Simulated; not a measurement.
WCl6 with nitrogen replacing W: do the settings matter for the field gradients?

Cell: a supercell of WCl6 (space group R-3) built from an entry of the Crystallography Open Database (COD), with all atoms left at the host's positions.

Space group R-3:H (No. 148); a = 12.1760, c = 16.6800 Å, γ = 120.00°.

| site | Wyckoff | site symmetry | x | y | z |
| --- | --- | --- | --- | --- | --- |
| N | 3a | -3. | 0.0000 | 0.0000 | 0.0000 |
| W | 9e | -1 | 0.1667 | 0.8333 | 0.3333 |
| Cl5 | 18f | 1 | 0.1667 | 0.9808 | 0.4133 |
| Cl6 | 18f | 1 | 0.6667 | 0.4808 | 0.4133 |
| Cl7 | 18f | 1 | 0.8333 | 0.8142 | 0.7467 |
| Cl8 | 18f | 1 | 0.6667 | 0.9808 | 0.4133 |

One atom of each set is listed; the run and its k-mesh use a cell of 28 atoms with edges of 8.96, 8.96, 8.96 Å.

Reference run. All values are calculated (DFT, PBE, plane waves and PAW, scalar-relativistic, 420 eV cutoff, Γ-centred 2×2×2 k-points, Fermi–Dirac smearing 0.01 eV, cell charge -1), not measured.

Q: The input is changed as follows: `kpoints.mp_grid.shift`: not typed → [0.5, 0.5, 0.5]; `scf.convergence.dr2_threshold`: not typed → 0.0001; `basis.xc_grid`: not typed → 1. What happens to V_zz (10²¹ V/m²) and η?

A: 

```
site  V_zz reference  η reference  V_zz changed  η changed
   N            0.46         0.00          0.46       0.00
   W           -5.11         0.77         -5.13       0.76
 Cl5            8.58         0.08          8.58       0.08
 Cl6           17.34         0.08         17.25       0.11
 Cl7            7.74         0.09          7.76       0.08
 Cl8            7.96         0.14          8.00       0.16
```

The largest change of V_zz is on Cl6, from 17.34 to 17.25. In per cent, |V_zz| changes by +1 on W, -1 to 0 on Cl (all sites that start above 2). SCF iterations: 15 and 11. New warnings: force scf threshold loose, stress scf threshold loose. In the changed run the SCF threshold is loose, yet the gradients stay close to the reference.

On the reference run: The run isn't spin-polarised, and a state with spin may lie lower. Forces reach 1.6 eV/Å even beyond 5.5 Å from the defect, so the host's positions may themselves be off equilibrium. The defect repeats with the cell of 28 atoms, so it feels its images: sites between two images don't show the values beside a lone defect, and zeros or small values of η there can come from the images' arrangement. Cl and W carry a gradient in the pure host already, so the values there aren't the defect's effect alone. A uniform background compensates the cell's charge. The defect cell has no gap above 0.1 eV on its mesh, so the values can hang on the smearing and the k-mesh. Without spin–orbit coupling the gradients at and beside W can be off by some per cent, at some sites by more. The cell keeps the host's lattice, where the PBE pressure is 5 GPa (in a charged cell this depends on the convention for the mean potential). The neighbours have not yet relaxed around the defect (largest force 1.6 eV/Å), so a real crystal will differ.

Time and hardware: of two timed runs behind this (inputs of 28 atoms), the shorter took 31 s of wall time and the longer 58 s, on one thread of Arm Neoverse V1. Launch command: `dft run input.yaml --threads 1 --pin off --max-ram 3072MiB --backend cpu --events-out ev --progress --plain --runs-dir out`. The machines were shared, and the program was a development build.
